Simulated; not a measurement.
MgTe under changes of volume

One of the cells (32.423 Å³/atom); the others are scaled copies at fixed shape and fractional positions:

```
Te Mg
1.0
     4.52000    0.00000    0.00000
    -2.26000    3.91443    0.00000
     0.00000    0.00000    7.33000
Te Mg
2 2
Direct
  0.66667 0.33333 0.88500
  0.33333 0.66667 0.38500
  0.66667 0.33333 0.50000
  0.33333 0.66667 0.00000
```

| Quantity | Value |
| --- | --- |
| Program | unnamed code |
| Functional | PBE |
| Potentials or basis | all-electron LAPW, scalar-relativistic |
| Cutoff | 210 eV (chosen from the basis error) |
| Basis error allowed | 0.001 eV/atom |
| k mesh | 7 × 7 × 4 |
| Occupations | fermi-dirac, width 0.05 eV |
| Spin | no spin polarisation |

```tsv
volume (Å³/atom)	energy over the lowest point (meV/atom)	pressure (GPa)	gap on the mesh (eV)	largest force (eV/Å)
30.477	?	?	?	?
31.126	41.82	4.3	2.75	0.257
31.774	26.38	3.3	2.65	0.245
32.423	14.82	2.4	2.56	0.234
33.071	6.78	1.6	2.47	0.223
33.720	1.94	0.8	2.38	0.212
34.368	0.00	0.1	2.29	0.202
```

What does the run at 30.477 Å³/atom give?

Energy over the lowest point 61.56 meV/atom; pressure 5.4 GPa; gap on the mesh 2.85 eV; largest force 0.270 eV/Å.

Worked out: A Birch-Murnaghan fit of order 3 (a polynomial in V^(-2/3)) to the other rows has its minimum at 34.51 Å³/atom, just outside them, with B0 = V·E''(V) = 34 GPa and B' = 4.1 at fixed shape and positions, which overstates the stiffness. It gives 61.57 meV/atom at 30.477 Å³/atom, against the run's 61.56, and -dE/dV = 5.4 GPa, against 5.4. A straight line through the other rows of the gap, of slope -4.61 eV per unit of ln V (its deformation potential), extrapolates to 2.85 eV, against the run's 2.85.

Energies are extrapolated to zero smearing.

Caveats: spin-orbit coupling is left out, which moves the levels of the heavy elements; an odd mesh through Γ misses points on the zone boundary, where band edges often lie (some runs).

Time and hardware: 7 timed runs behind this (PBE single point; inputs of 4 atoms) needed 38 to 42 s of wall time each (median 40 s), on 2 threads of Intel Xeon at 2.5 GHz (Skylake/Cascade Lake). Launch command: `dft run input.yaml --threads 2 --pin off --max-ram 6144MiB --backend cpu --events-out ev --progress --plain --runs-dir out`. The hosts were shared with other jobs. The program was a development build.
